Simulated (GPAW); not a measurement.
Set up this calculation in GPAW 26.7.0, as an ASE script.

| Item | Value |
| --- | --- |
| Task | single point |
| Functional | TB-mBJ |
| Potentials or basis | GPAW PAW data sets for LDA (gpaw-data 1.2.1) |
| Cutoff | 600 eV |
| Basis | pw |
| k mesh | 6 × 6 × 6 |
| Occupations | fermi-dirac, width 0.05 eV |
| Spin | no spin polarisation |
| Maxiter | 150 |

CuCl4:

```
Cu Cl
1.0
    -2.43256    2.43256    5.23462
     2.43256   -2.43256    5.23462
     2.43256    2.43256   -5.23462
Cu Cl
1 4
Cartesian
  0.0000 0.0000 0.0000
  1.2269 -1.2269 6.6060
  -1.2269 1.2269 6.6060
  1.2269 1.2269 3.8632
  1.2057 1.2057 -1.3714
```

The cell comes from a database or a generator and needn't be the stable form of this composition.

These files were run (other wordings do the same):

run.py

```python
from ase import Atoms
from ase.dft.bandgap import bandgap
from ase.io import write
from gpaw import GPAW, PW

atoms = Atoms(['Cu', 'Cl', 'Cl', 'Cl', 'Cl'],
              cell=[[-2.432563, 2.432563, 5.234617],
                    [2.432563, -2.432563, 5.234617],
                    [2.432563, 2.432563, -5.234617]],
              scaled_positions=[[0.0, 0.0, 0.0],
                                [0.378818, 0.883173, 0.0],
                                [0.883173, 0.378818, 0.0],
                                [0.621182, 0.621182, 0.504355],
                                [0.116827, 0.116827, 0.495645]],
              pbc=True)

calc = GPAW(mode=PW(600),
            xc='TB09',
            kpts={'size': (6, 6, 6), 'gamma': True},
            occupations={'name': 'fermi-dirac', 'width': 0.05},
            nbands=35,
            convergence={'density': 1e-05, 'energy': 1e-05},
            eigensolver='cg',
            maxiter=150,
            txt='gpaw.txt')
atoms.calc = calc
energy = atoms.get_potential_energy()
calc.write('gs.gpw')
write('result.traj', atoms)
print('Fermi level:', round(calc.get_fermi_level(), 4), 'eV')
print(f'Gap: {bandgap(calc)[0]:.4f} eV, direct: {bandgap(calc, direct=True)[0]:.4f} eV')
```

Potentials or basis: GPAW PAW data sets for LDA (gpaw-data 1.2.1), pw.

Run with:

```bash
$ OMP_NUM_THREADS=1 python run.py
```

Results of the run:

```
Band gap on the k mesh : none (metal or under the smearing width)
```

Caveat: a model potential gives levels but no total energy; an odd number of electrons without spin polarisation forces a metal; a magnetic or distorted state may lie lower; the run has no spin polarisation; semilocal functionals often make such compounds metallic where correlation or magnetic order opens a gap, which also shifts bond lengths.

Wall time 7.6 min on 1 thread of Arm Neoverse V2, with other jobs on the host, peak memory 0.41 GiB.
